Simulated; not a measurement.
The system is CsFe2As2.

```
CELL_PARAMETERS angstrom
-1.83584 1.83584 8.00644
1.83584 -1.83584 8.00644
1.83584 1.83584 -8.00644
ATOMIC_POSITIONS crystal
Cs 0.00000 0.00000 0.00000
As 0.34437 0.34437 0.00000
As 0.65563 0.65563 0.00000
Fe 0.25000 0.75000 0.50000
Fe 0.75000 0.25000 0.50000
```

The cell is a database's computed one.

```yaml
Program: an electronic-structure code
Task: relaxation of cell and atoms
Functional: PBEsol
Potentials_or_basis: built-in PAW
Cutoff: "420 eV (not typed: the program's choice for these potentials)"
k_mesh: 10 × 10 × 10
Occupations: fermi-dirac, width 0.05 eV
Spin: collinear spin, ferromagnetic start
Starting_moments: "[0.0, 0.0, 0.0, 3.0, 3.0] μB"
```

At the start: volume 21.59 Å³/atom.

Question: How do energy, volume and symmetry change on relaxing?

Answer: It ends after 6 steps and the volume is 20.76 Å³/atom (-3.8 %); space group I4/mmm (No. 139, to 0.05 Å); moment 1.54 μB per cell.

Step by step:
| step | energy change (eV) | largest force (eV/Å) | volume (Å³) |
| --- | --- | --- | --- |
| 1 | 0.0000 | 0.9409 | 107.94 |
| 2 | -0.1048 | 0.5023 | 104.78 |
| 3 | -0.1405 | 0.0504 | 103.00 |
| 4 | -0.1424 | 0.0059 | 103.76 |
| 5 | -0.1425 | 0.0028 | 103.79 |
| 6 | -0.1421 | 0.0027 | 103.79 |

Final structure:
```xyz
5
Lattice="-1.8492 1.8492 7.5880 1.8492 -1.8492 7.5880 1.8492 1.8492 -7.5880" Properties=species:S:1:pos:R:3 pbc="T T T"
Cs    0.0000    0.0000    0.0000
As    0.0000    0.0000    5.1817
As    0.0000    0.0000    9.9943
Fe    1.8492    0.0000    3.7940
Fe    0.0000    1.8492    3.7940
```

Caveat: the plane-wave basis is chosen anew once the cell has moved, so the energies of steps on either side of that aren't comparable; only a ferromagnetic start was run, and an antiferromagnetic order may lie lower in energy; the PAW data sets come from PBE, with cores solved anew for the run's functional, which leaves a small shift of forces and pressure.

Time and hardware: the PBEsol cell relaxation behind this (5 atoms in its input) took 4.3 min on 2 threads of Arm Neoverse V1, with a peak memory of 0.99 GiB. The command was `dft run input.yaml --threads 2 --pin off --max-ram 5632MiB --backend cpu --events-out ev --progress --plain --runs-dir out`. The host was shared with other jobs. The program was a development build.
